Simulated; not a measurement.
# LuN: the band gap up the ladder of functionals

An exercise on one series of results from a longer session: the logs are not shown, and one member is left open.

Code: an electronic-structure code. PAW datasets, plane waves. Spin-unpolarised throughout; all numbers are computed.

**The structure to begin with**

The cell was relaxed beforehand with r2SCAN.

The symmetry is Fm-3m (No. 225, cubic); a = 4.738 Å in the conventional setting, 13.29 Å³ an atom. Around Lu lie 6 N at 2.37 Å; around N lie 6 Lu at 2.37 Å.

The structure in full:

```
CELL_PARAMETERS angstrom
0.00000 2.36891 2.36891
2.36891 0.00000 2.36891
2.36891 2.36891 0.00000
ATOMIC_POSITIONS crystal
Lu 0.00000 0.00000 0.00000
N 0.50000 0.50000 0.50000
```

The first run:

Input file input.yaml:

```yaml
crystal:
  lattice:
    - [0.0, 2.3689060813, 2.3689060813]
    - [2.3689060813, 0.0, 2.3689060813]
    - [2.3689060813, 2.3689060813, 0.0]
  atoms:
    - { symbol: Lu, position: [0.0, 0.0, 0.0] }
    - { symbol: "N", position: [0.5, 0.5, 0.5] }
kpoints:
  mp_grid: { grid: [10, 10, 10] }
  band_path:
    path:
      - [[0.0, 0.0, 0.0], [0.5, 2.321265229226e-34, 0.5], [0.625, 0.25, 0.625]]
      - [[0.375, 0.375, 0.75], [0.0, 0.0, 0.0], [0.5, 0.5, 0.5], [0.5, 0.25, 0.75], [0.5, 2.321265229226e-34, 0.5]]
    npoints: 10
hamiltonian:
  xc: pbe
scf:
  occupations: { method: fermi_dirac, width: 0.02 }
  n_extra_bands: 4
output:
  forces: true
  stress: true
  eigenvalues: true
```

The run is started by

```
dft run input.yaml --threads 2 --pin off --max-ram 29491MiB --backend cpu --events-out ev --progress --plain --runs-dir out
```

Among the steps run: PBE bands along the symmetry lines; r2SCAN; Single point with HSE06; PBE+SOC; Single point with PBE0; LDA at the same geometry; HSE06+SOC at the same geometry.

One table of the session follows, with a row left open; its other results are not shown here.

| level | gap (eV) |
| --- | --- |
| PBE | -0.15 |
| r2SCAN | 0.20 |
| HSE06 | 0.85 |
| PBE+SOC | -0.19 |
| LDA | -0.27 |
| HSE06+SOC | ? |

Q: Estimate the row for HSE06+SOC from the others.

**Answer.** gap (eV): 0.79. In the column «gap (eV)» it lies between r2SCAN (0.20) and HSE06 (0.85).

Meshes: PBE 10×10×10, r2SCAN 10×10×10, HSE06 6×6×6, PBE+SOC 10×10×10, LDA 10×10×10, HSE06+SOC 6×6×6

To keep in mind: Warnings in the runs' records: stress scf threshold loose, stress exchange threshold loose, metallic semilocal start.

Timing: 7 timed runs behind this (inputs of 2 atoms) took 1 to 75 s of wall time each (median 6.7 s), on 2 threads of AMD EPYC 7R13 (Zen 3), plus one NVIDIA H100 GPU for 4 of the runs. Among them: LDA single point, 1 s on 2 threads; PBE band structure, 1.2 s on 2 threads; r2SCAN single point, 2 s on 2 threads; PBE0 single point, 26 s on one NVIDIA H100 GPU, with 2 threads; HSE06 single point, 54 s on one NVIDIA H100 GPU, with 2 threads. This isn't a like-for-like benchmark. The hosts were shared with other jobs. The program was a development build.
